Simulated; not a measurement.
**Cu under changes of volume**

One of the cells (11.810 Å³/atom); the others are scaled copies at fixed shape and fractional positions:

```
CELL_PARAMETERS angstrom
0.00000 1.80750 1.80750
1.80750 0.00000 1.80750
1.80750 1.80750 0.00000
ATOMIC_POSITIONS crystal
Cu 0.00000 0.00000 0.00000
```

| Item | Value |
| --- | --- |
| Program | unnamed code |
| Functional | r2SCAN |
| Potentials or basis | all-electron LAPW, scalar-relativistic |
| Cutoff | 295 eV (chosen from the basis error) |
| Basis error allowed | 0.001 eV/atom |
| k mesh | 13 × 13 × 13 |
| Occupations | fermi-dirac, width 0.05 eV |
| Spin | no spin polarisation |

| volume (Å³/atom) | energy over the lowest point (meV/atom) | pressure (GPa) |
| --- | --- | --- |
| 11.102 | 4.57 | 5.0 |
| 11.338 | 0.00 | 1.3 |
| 11.574 | 0.62 | -2.0 |
| 11.810 | 5.84 | -5.0 |
| 12.047 | 15.10 | -7.5 |
| 12.283 | ? | ? |
| 12.519 | 43.89 | -11.8 |

Problem. What does the run at 12.283 Å³/atom give?

Solution. Energy over the lowest point 27.90 meV/atom; pressure -9.8 GPa.

Worked out: A Birch-Murnaghan fit of order 3 (a polynomial in V^(-2/3)) to the other rows has its minimum at 11.42 Å³/atom with B0 = V·E''(V) = 163 GPa and B' = 5.0. It gives 27.93 meV/atom at 12.283 Å³/atom, against the run's 27.90, and -dE/dV = -9.8 GPa, against -9.8.

Energies are extrapolated to zero smearing.

Run times: 7 timed runs behind this (r2SCAN single point) took 8.2 to 11 s of wall time each (median 9.5 s), on one thread of AMD EPYC 7R43 (Zen 3). Launch command: `dft run input.yaml --threads 1 --pin off --max-ram 3072MiB --backend cpu --events-out ev --progress --plain --runs-dir out`. The hosts were shared, so the times are rough. The program was a development build.
